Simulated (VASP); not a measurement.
# BP (P6_3mc) in VASP: single point with LDA

Aim: the single point of BP with LDA.

Everything below comes from runs of VASP 6.6.1. Logs are shortened: lines on timing, memory, paths and dates and some standing lists are left out, and cuts for length are marked.

### 1 The crystal as given

It takes space group P6_3mc (No. 186, hexagonal). The conventional cell has a = 3.188 Å, b = 3.188 Å, c = 5.290 Å, α = 90.00°, β = 90.00°, γ = 120.00°. B (site symmetry 3m) has 4 P at 1.96 to 1.98 Å as nearest neighbours. Around P (site symmetry 3m) lie 4 B at 1.96 to 1.98 Å.

Measurements of this composition are mostly on another form, of space group No. 216.

### 2 Single point, LDA

The input, INCAR:

```
PREC     = Accurate       # precision mode
ENCUT    = 520            # plane-wave cutoff, eV
EDIFF    = 1E-6           # SCF threshold, eV
ISMEAR   = 0              # smearing method
SIGMA    = 0.05           # smearing width, eV
LREAL    = F              # projectors in reciprocal space
LASPH    = T              # aspherical terms in the spheres
NELM     = 100            # most SCF steps
ALGO     = Normal         # electronic algorithm
ISIF     = 2              # what is computed and relaxed
LWAVE    = F              # write WAVECAR
LCHARG   = F              # write CHGCAR
NBANDS   = 16             # bands
```

The input, KPOINTS:

```
Automatic mesh
0
Gamma
  12 12 6
```

The input, POSCAR:

```
BP
1.0
    3.1883156361      0.0000000000      0.0000000000
   -1.5941578181      2.7611623362      0.0000000000
    0.0000000000      0.0000000000      5.2900735300
B P
2 2
Direct
    0.6666666667      0.3333333333      0.5004073400
    0.3333333333      0.6666666667      0.0004073400
    0.6666666667      0.3333333333      0.8745926600
    0.3333333333      0.6666666667      0.3745926600
```

Potentials or basis: VASP PAW LDA potentials, release 64 (B, P).

Launch:

```
cat potpaw_LDA.64/B/POTCAR potpaw_LDA.64/P/POTCAR > POTCAR
mpirun -np 1 vasp_std > vasp.out
```

OUTCAR:

```text
PREC = Accurate
   ENCUT = 520
   EDIFF = 1E-6
   ISMEAR = 0
   LREAL = F
   LASPH = T
   NELM = 100
   ISIF = 2

 ion  position               nearest neighbor table
   1  0.667  0.333  0.500-   4 1.96   4 1.96   4 1.96   3 1.98
   2  0.333  0.667  0.000-   3 1.96   3 1.96   3 1.96   4 1.98
   3  0.667  0.333  0.875-   2 1.96   2 1.96   2 1.96   1 1.98
   4  0.333  0.667  0.375-   1 1.96   1 1.96   1 1.96   2 1.98

  LATTYP: Found a hexagonal cell.
 ALAT       =     3.1883156361
 C/A-ratio  =     1.6592063440

  Lattice vectors:

 A1 = (   3.1883156361,   0.0000000000,   0.0000000000)
 A2 = (  -1.5941578181,   2.7611623362,   0.0000000000)
 A3 = (   0.0000000000,   0.0000000000,   5.2900735300)

Analysis of symmetry for initial positions (statically):
=====================================================================
 Subroutine PRICEL returns:
 Original cell was already a primitive cell.

 Routine SETGRP: Setting up the symmetry group for a
 hexagonal supercell.

 Subroutine GETGRP returns: Found 12 space group operations
 (whereof  6 operations were pure point group operations)
 out of a pool of 24 trial point group operations.

The static configuration has the point symmetry C_3v.
 The point group associated with its full space group is C_6v.

Analysis of symmetry for dynamics (positions and initial velocities):
=====================================================================
 Subroutine PRICEL returns:
 Original cell was already a primitive cell.

 Routine SETGRP: Setting up the symmetry group for a
 hexagonal supercell.

 Subroutine GETGRP returns: Found 12 space group operations
 (whereof  6 operations were pure point group operations)
 out of a pool of 24 trial point group operations.

The dynamic configuration has the point symmetry C_3v.
 The point group associated with its full space group is C_6v.

 Subroutine INISYM returns: Found 12 space group operations
 (whereof  6 operations are pure point group operations),
 and found     1 'primitive' translations

----------------------------------------------------------------------------------------

                                     Primitive cell

  volume of cell :      46.5709

  direct lattice vectors                    reciprocal lattice vectors
     3.188315636  0.000000000  0.000000000     0.313645233  0.181083160  0.000000000
    -1.594157818  2.761162336  0.000000000     0.000000000  0.362166319  0.000000000
     0.000000000  0.000000000  5.290073530     0.000000000  0.000000000  0.189033289

  length of vectors
     3.188315636  3.188315636  5.290073530     0.362166319  0.362166319  0.189033289

  position of ions in fractional coordinates (direct lattice)
     0.666666667  0.333333333  0.500407340
     0.333333333  0.666666667  0.000407340
     0.666666667  0.333333333  0.874592660
     0.333333333  0.666666667  0.374592660

  ion indices of the primitive-cell ions
   primitive index   ion index
                 1           1
                 2           2
                 3           3
                 4           4

----------------------------------------------------------------------------------------

 KPOINTS: Automatic mesh

Automatic generation of k-mesh.
 Grid dimensions read from file:
 generate k-points for:   12   12    6

 Generating k-lattice:

  Cartesian coordinates                     Fractional coordinates (reciprocal lattice)
     0.026137103  0.015090263  0.000000000     0.083333333  0.000000000  0.000000000
     0.000000000  0.030180527  0.000000000     0.000000000  0.083333333  0.000000000
     0.000000000  0.000000000  0.031505548     0.000000000  0.000000000  0.166666667

  Length of vectors
     0.030180527  0.030180527  0.031505548

  Shift w.r.t. Gamma in fractional coordinates (k-lattice)
     0.000000000  0.000000000  0.000000000

 Subroutine IBZKPT returns following result:
 ===========================================

 Found     76 irreducible k-points:

 Following reciprocal coordinates:
            Coordinates               Weight
  0.000000  0.000000  0.000000      1.000000
  0.083333  0.000000  0.000000      6.000000
  0.166667 -0.000000  0.000000      6.000000
  0.250000  0.000000  0.000000      6.000000
  0.333333  0.000000  0.000000      6.000000
  0.416667  0.000000  0.000000      6.000000
[... 16 lines left out ...]
  0.250000  0.000000  0.166667     12.000000
  0.333333  0.000000  0.166667     12.000000
 [... further k-points ...]
   k-points           NKPTS =     76   k-points in BZ     NKDIM =     76   number of bands    NBANDS=     16
   number of dos      NEDOS =    301   number of ions     NIONS =      4
   total plane-waves  NPLWV =  23040
   dimension x,y,z NGX =    24 NGY =   24 NGZ =   40
   dimension x,y,z NGXF=    48 NGYF=   48 NGZF=   80
   ions per type =               2   2
   NGX,Y,Z   is equivalent  to a cutoff of  12.51, 12.51, 12.57 a.u.
   NGXF,Y,Z  is equivalent  to a cutoff of  25.03, 25.03, 25.14 a.u.
 SYSTEM =  unknown system
   PREC   = accura    normal or accurate (medium, high low for compatibility)
   ISTART =      0    job   : 0-new  1-cont  2-samecut
   ICHARG =      2    charge: 1-file 2-atom 10-const
   ISPIN  =      1    spin polarized calculation?
   LNONCOLLINEAR =      F non collinear calculations
   LSORBIT =      F    spin-orbit coupling
   LASPH  =      T    aspherical Exc in radial PAW
   ENCUT  =  520.0 eV  38.22 Ry    6.18 a.u.   5.93  5.93  9.84*2*pi/ulx,y,z
   NELM   =    100;   NELMIN=  2; NELMDL= -5     # of ELM steps
   EDIFF  = 0.1E-05   stopping-criterion for ELM
   LREAL  =      F    real-space projection
   EDIFFG = 0.1E-04   stopping-criterion for IOM
   NSW    =      0    number of steps for IOM
   IBRION =     -1    ionic relax: 0-MD 1-quasi-New 2-CG
   NFREE  =      0    steps in history (QN), initial steepest desc. (CG)
   ISIF   =      2    stress and relaxation
   ISYM   =      2    0-nonsym 1-usesym 2-fastsym
   POTIM  = 0.5000    time-step for ionic-motion
   TEBEG  =    0.0;   TEEND  =   0.0 temperature during run
   PSTRESS=    0.0 pullay stress
   NELECT =      16.0000    total number of electrons
   NUPDOWN=      -1.0000    fix difference up-down
   EMIN   =  10.00;   EMAX   =-10.00  energy-range for DOS
   EFERMI =   0.00;   METHOD = LEGACY
   ISMEAR =     0;   SIGMA  =   0.05  broadening in eV -4-tet -1-fermi 0-gaus
   EFERMI_NEDOS =   21; number of points for ismear=-14 and -15
   IALGO  =     38    algorithm
   IMIX   =      4    mixing-type and parameters
     AMIX     =   0.40;   BMIX     =  1.00
     AMIX_MAG =   1.60;   BMIX_MAG =  1.00
  volume/ion in A,a.u.               =      11.64        78.57
  Fermi-wavevector in a.u.,A,eV,Ry     =   1.146594  2.166749 17.887292  1.314679
  Thomas-Fermi vector in A             =   2.283278
   LORBIT       =      0    0 simple, 1 ext, 2 COOP (PROOUT), +10 PAW based schemes
   GGA     = CA    functional components
   LHFCALC =     F    Hartree Fock is set to
   AEXX    =    0.0000 exact exchange contribution
   IVDW    =     0    specifies the selected vdW correction
   LEPSILON=     F    determine dielectric tensor
   LRPA    =     F    only Hartree local field effects (RPA)
 non-spin polarized calculation
 Gauss-broadening in eV      SIGMA  =   0.05
  energy-cutoff  :      520.00
  volume of cell :       46.57
 maximum number of plane-waves:      1278
 NGX is ok and might be reduce to    24
   NGX = 11   NGY = 11   NGZ = 19

 number of electron      16.0000001 magnetization

 Free energy of the ion-electron system (eV)
  ---------------------------------------------------
  ext. energy  EPLUGINS =         0.00000000
  ---------------------------------------------------
  free energy    TOTEN  =       -28.74089442 eV

  energy without entropy =      -28.74089442  energy(sigma->0) =      -28.74089442

 E-fermi :   8.0319     XC(G=0): -11.0977

 val. band max:        7.7489925558   @ k =   0.0000   0.0000   0.0000
 cond. band min:       8.6545952018   @ k =   0.3333   0.3333   0.0000
 fundamental gap:      0.9056026460
 Fermi energy:         8.0318609361

 k-point     1 :       0.0000    0.0000    0.0000
  band No.  band energies     occupation
      1      -7.9879      2.00000
      2      -4.7436      2.00000
      3      -1.6045      2.00000
      4       5.6394      2.00000
      5       5.6394      2.00000
      6       7.3102      2.00000
[... 8 lines left out ...]
     15      15.5391      0.00000
     16      17.0578      0.00000

 k-point     2 :       0.0833    0.0000    0.0000
  band No.  band energies     occupation
      1      -7.8754      2.00000
      2      -4.6395      2.00000
      3      -1.5065      2.00000
      4       4.9029      2.00000
      5       5.3902      2.00000
      6       7.1304      2.00000
[... 8 lines left out ...]
     15      15.9263      0.00000
     16      16.1506      0.00000

 k-point     3 :       0.1667   -0.0000    0.0000
  band No.  band energies     occupation
      1      -7.5402      2.00000
      2      -4.3335      2.00000
      3      -1.2223      2.00000
      4       3.3734      2.00000
      5       4.8404      2.00000
      6       5.8075      2.00000
[... 8 lines left out ...]
     15      15.0379      0.00000
     16      16.7254      0.00000

 k-point     4 :       0.2500    0.0000    0.0000
  band No.  band energies     occupation
      1      -6.9909      2.00000
      2      -3.8522      2.00000
      3      -0.8037      2.00000
      4       1.7610      2.00000
      5       4.2271      2.00000
      6       4.2633      2.00000
[... 8 lines left out ...]
     15      16.3250      0.00000
     16      17.2833      0.00000
[... 324 lines left out ...]
 k-point    22 :       0.1667   -0.0000    0.1667
  band No.  band energies     occupation
      1      -7.4184      2.00000
      2      -4.8193      2.00000
      3      -0.5255      2.00000
      4       3.4875      2.00000
      5       4.9424      2.00000
      6       5.3428      2.00000
[... 8 lines left out ...]
     15      15.5526      0.00000
     16      16.8856      0.00000

 k-point    23 :       0.2500    0.0000    0.1667
  band No.  band energies     occupation
      1      -6.8706      2.00000
      2      -4.3206      2.00000
      3      -0.1767      2.00000
      4       1.9229      2.00000
      5       3.7902      2.00000
      6       4.3674      2.00000
[... 8 lines left out ...]
     15      16.0625      0.00000
     16      17.1049      0.00000

 k-point    24 :       0.3333    0.0000    0.1667
  band No.  band energies     occupation
      1      -6.1325      2.00000
      2      -3.7073      2.00000
      3      -0.3610      2.00000
      4       1.1792      2.00000
      5       2.2420      2.00000
      6       3.9036      2.00000
[... 8 lines left out ...]
     15      17.4364      0.00000
     16      17.9260      0.00000

 [... further k-points ...]
[... 5 lines left out ...]
  --------------------------------------------------------------------------------------
  -------------------------------------------------------------------------------------
  Total       -1.3952393     -1.3952393     -1.4070422      0.0000000      0.0000000     -0.0000000
  in kB      -48.0003411    -48.0003411    -48.4063955      0.0000000      0.0000000     -0.0000000
  external PRESSURE =     -48.1356925 kB  Pullay stress =       0.0000000 kB

 VOLUME and BASIS-vectors are now :
 -----------------------------------------------------------------------------
  energy-cutoff  :      520.00
  volume of cell :       46.57
      direct lattice vectors                 reciprocal lattice vectors
     3.188315636  0.000000000  0.000000000     0.313645233  0.181083160  0.000000000
    -1.594157818  2.761162336  0.000000000     0.000000000  0.362166319  0.000000000
     0.000000000  0.000000000  5.290073530     0.000000000  0.000000000  0.189033289

 POSITION                                       TOTAL-FORCE (eV/Angst)
 -----------------------------------------------------------------------------------
      1.59416      0.92039      2.64719        -0.000000      0.000000     -0.006509
     -0.00000      1.84077      0.00215         0.000000      0.000000     -0.006509
      1.59416      0.92039      4.62666         0.000000     -0.000000      0.006509
     -0.00000      1.84077      1.98162        -0.000000      0.000000      0.006509
 -----------------------------------------------------------------------------------
    total drift:                               -0.000000      0.000000     -0.000013

  FREE ENERGIE OF THE ION-ELECTRON SYSTEM (eV)
  ---------------------------------------------------
  free  energy   TOTEN  =       -28.7408944160 eV

  energy  without entropy=      -28.7408944160  energy(sigma->0) =      -28.74089442
```

Run time: 16 s. Hardware: 1 thread of Intel Xeon 6975P-C (Granite Rapids), shared host; peak memory 0.16 GiB.

What came out:

* Free energy: -28.7409 eV
* Pressure: -4.8 GPa
* Largest force: 0.007 eV/Å
* Band gap on the k mesh: 0.91 eV, indirect (least direct gap 2.72 eV)

Forces in eV/Å, atoms in the order of the input:
```
B    0.000  0.000 -0.007
B    0.000  0.000 -0.007
P    0.000  0.000  0.007
P    0.000  0.000  0.007
```

Levels at points of the mesh, in eV from the valence-band top:
| k point | band 6 | band 7 | band 8 | band 9 | band 10 | band 11 |
| --- | --- | --- | --- | --- | --- | --- |
| (0.00, 0.00, 0.00) | -0.44 | 0.00 | 0.00 | 2.72 | 2.72 | 3.17 |
| (0.50, 0.00, 0.00) | -4.35 | -4.26 | -2.06 | 1.12 | 3.70 | 4.45 |
| (0.00, 0.00, 0.50) | -1.28 | -1.28 | -1.28 | 3.67 | 3.67 | 4.13 |
| (0.50, 0.00, 0.50) | -3.44 | -3.32 | -3.32 | 2.11 | 2.11 | 2.66 |

A k mesh can miss the band edges. As with any semilocal functional, this LDA gap is likely too small.
